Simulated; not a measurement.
All cells below were computed with r2SCAN (plane-wave PAW, no spin polarisation, atoms fixed as given).

**Question.** Rank them by pressure, from most stretched to most compressed.
A.
LiHS (500 eV, 4×7×7 mesh on the cell that ran, as a rule the primitive one, fermi-dirac 0.1 eV)
```cif
data_structure
_symmetry_space_group_name_H-M 'Ama2'
_symmetry_Int_Tables_number 40
_cell_length_a 6.1138
_cell_length_b 5.5791
_cell_length_c 5.4762
_cell_angle_alpha 90.000
_cell_angle_beta 90.000
_cell_angle_gamma 90.000
_cell_volume 186.79
loop_
_atom_site_label
_atom_site_type_symbol
_atom_site_symmetry_multiplicity
_atom_site_Wyckoff_symbol
_atom_site_fract_x
_atom_site_fract_y
_atom_site_fract_z
_atom_site_occupancy
Li1 Li 4 a 0.50000 0.00000 0.50166 1
S1 S 4 b 0.75000 0.26171 0.73705 1
H1 H 4 b 0.25000 0.57480 0.55829 1
```
B.
YGe2Ru2 (500 eV, 7×7×7 mesh on the cell that ran, as a rule the primitive one, gaussian 0.0175 eV)
```cif
data_structure
_symmetry_space_group_name_H-M 'I4/mmm'
_symmetry_Int_Tables_number 139
_cell_length_a 4.2018
_cell_length_b 4.2018
_cell_length_c 9.7829
_cell_angle_alpha 90.000
_cell_angle_beta 90.000
_cell_angle_gamma 90.000
_cell_volume 172.71
loop_
_atom_site_label
_atom_site_type_symbol
_atom_site_symmetry_multiplicity
_atom_site_Wyckoff_symbol
_atom_site_fract_x
_atom_site_fract_y
_atom_site_fract_z
_atom_site_occupancy
Y1 Y 2 a 0.00000 0.00000 0.00000 1
Ru1 Ru 4 d 0.50000 0.00000 0.75000 1
Ge1 Ge 4 e 0.50000 0.50000 0.87100 1
```
C.
ZrBr4 (500 eV, 4×4×4 mesh on the cell that ran, as a rule the primitive one, fermi-dirac 0.1 eV)
```
Br Zr
1.0
     6.73671    0.00000    0.00000
     0.00000    7.84449    0.00000
    -2.18983    0.00000    6.25316
Br Zr
8 2
Cartesian
  -0.6605 0.8441 6.2394
  4.1125 0.8441 3.1403
  5.2074 7.0004 0.0138
  0.4344 7.0004 3.1128
  4.9726 2.8468 0.1282
  0.6692 2.8468 2.9984
  -0.4257 4.9977 6.1250
  3.8777 4.9977 3.2548
  -0.5475 1.2873 1.5633
  -1.6424 6.5572 4.6899
```

**Answer.** A (0.5 GPa), C (1.7 GPa), B (3.0 GPa).

Origins: YGe2Ru2, a database entry at a rescaled volume; ZrBr4, a known structure type with other elements, at an estimated volume; LiHS, a database entry at a rescaled volume.

Time and hardware: 3 timed runs behind this (inputs of 5 to 10 atoms) took 48 s to 2.8 min of wall time each, on one thread (processor not recorded). The program was a development build.
